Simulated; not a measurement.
## Structure search for SbRh

Theory: DFT PBE, scalar-relativistic, plane waves, PAW. Settings: cutoff 420 eV, Γ-centred meshes spaced at most about 0.3 Å⁻¹, and about 0.25 Å⁻¹ or finer for metals (2π included), Gaussian smearing. No spin polarisation.

Energies over the elements count from the elements' standard structures at the same level, with no fitted energy shifts.

Temperature and zero-point effects are left out. The comparison covers the computed candidates alone. These runs have no spin–orbit coupling, which can matter for Sb.

Invented guesses and database cells were relaxed alike, and ends that match in structure were merged. ΔE counts from the first row. Coordination counts Sb atoms around Rh (those within 1.25 times the shortest such distance or 1.15 times the sum of covalent radii; a plus sign parts nearer from farther groups). The ends were matched against large subsets of the Crystallography Open Database and the Materials Project, so a missing match doesn't prove that a structure is unreported.

```tsv
#	reached from	type and space group	atoms	Å³/atom	coordination	ΔE (meV/atom)	gap on mesh (eV)	in databases
1	a cell as deposited in COD	MnP, Pnma (No. 62)	8	19.0	Rh 6	0	0.00	COD
2	a relaxed cell, shaken at random and relaxed again	P4/nmm (No. 129)	4	18.7	Rh 6	116	0.00	no match
3	AuCd (B19) type (Pmma)	AuCd (B19), Pmma (No. 51)	4	18.8	Rh 6+2	331	0.00	no match
4	ordered superstructure of fcc, changed on relaxing	caesium chloride, Pm-3m (No. 221)	2	18.1	Rh 8	342	0.00	no match
5	rock salt type (Fm-3m)	rock salt, Fm-3m (No. 225)	2	19.9	Rh 6	381	0.00	no match
```

The lowest: Space group Pnma (No. 62), orthorhombic, a = 6.037 Å, b = 3.921 Å, c = 6.424 Å. Sb has 6 Rh at 2.62–2.80 Å; around Rh lie 6 Sb at 2.62–2.80 Å and 4 Rh at 3.10–3.18 Å. Its energy over the elements is −0.47 eV/atom. It is a structure that the Crystallography Open Database (COD) lists.

```
Sb Rh
1.0
     6.03745    0.00000    0.00000
     0.00000    3.92112    0.00000
     0.00000    0.00000    6.42425
Sb Rh
4 4
Direct
  0.80320 0.75000 0.59177
  0.19680 0.25000 0.40823
  0.69680 0.25000 0.09177
  0.30320 0.75000 0.90823
  0.99396 0.75000 0.19457
  0.00604 0.25000 0.80543
  0.50604 0.25000 0.69457
  0.49396 0.75000 0.30543
```

The second: Space group P4/nmm (No. 129), tetragonal, a = 3.710 Å, c = 5.436 Å. Sb has 6 Rh at 2.64–2.79 Å; Rh is surrounded by 6 Sb at 2.64–2.79 Å. Counting Sb atoms around Rh, the first and the second both have Rh 6. Cells relaxed within their symmetry can be saddle points.

```xyz
4
Lattice="3.7095 0.0000 0.0000 0.0000 3.7095 0.0000 0.0000 0.0000 5.4365" Properties=species:S:1:pos:R:3 pbc="T T T"
Sb    1.8548    0.0000    3.7334
Sb    0.0000    1.8548    1.7031
Rh    0.0000    1.8548    4.4964
Rh    1.8548    0.0000    0.9401
```

Some types were kept out of the candidates beforehand, so the set may lack a known form.
